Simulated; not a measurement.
Ga₃Pt₂: enthalpy against pressure

Ga₃Pt₂, P-3m1, a = 4.238 Å, c = 5.260 Å. The structure is a COD entry; whether it is the stable form wasn't checked. The program: r2SCAN, PAW, 500 eV, Γ-centred 12×12×8 mesh on 5 atoms, Gaussian smearing 0.10 eV; no spin polarisation. Cell and atoms are relaxed at each pressure, and no other structure is tried, so the rows at high pressure may lie past a change of phase. y is the enthalpy over the state at zero pressure; there V0 = 16.364 Å³/atom. The pressures are the targets, met within 0.03 GPa.

```
P (GPa) y (eV/atom)
   -3.0      -0.3096
    0.0       0.0000
    3.0            ?
    8.0       0.7975
   15.0       1.4683
   30.0       2.8411
```

Fit y = c1 P + c2 P² + c3 P³ to the other rows, say what c1 and c2 mean, and predict the missing value.

Least squares on the rows shown. y = 0.10214 P − 0.00032056 P² + 2.4241×10⁻⁶ P³. Since dH/dP = V, c1 is V0: 0.10214 eV/GPa × 160.2 = 16.363 Å³ against 16.364; c2 = −V0/(2B0) gives B0 = 159 GPa, where a Birch–Murnaghan fit to the volumes of the same runs (not shown) gives 151 GPa: a cubic over this range folds the higher terms into c2. At P = 3.0 the fit asked for gives 0.3036 eV/atom. The run gave 0.3035 eV/atom, so the fit is 0.0001 eV/atom too high, within the rms miss on the fitted rows (0.0002 eV/atom).

Spin–orbit coupling is left out, which can shift energies with elements as heavy as these.

Cost: 6 of the runs behind this (inputs of 5 atoms) took 4.3 to 8.1 min of wall time each (median 5 min), on one thread of Arm Neoverse V1. Among them: r2SCAN cell relaxation, 8.1 min. Launch command: `dft run input.yaml --threads 1 --pin off --max-ram 2560MiB --backend cpu --events-out ev --progress --plain --runs-dir out`. The hosts were shared, so the times are rough. The program was a development build.
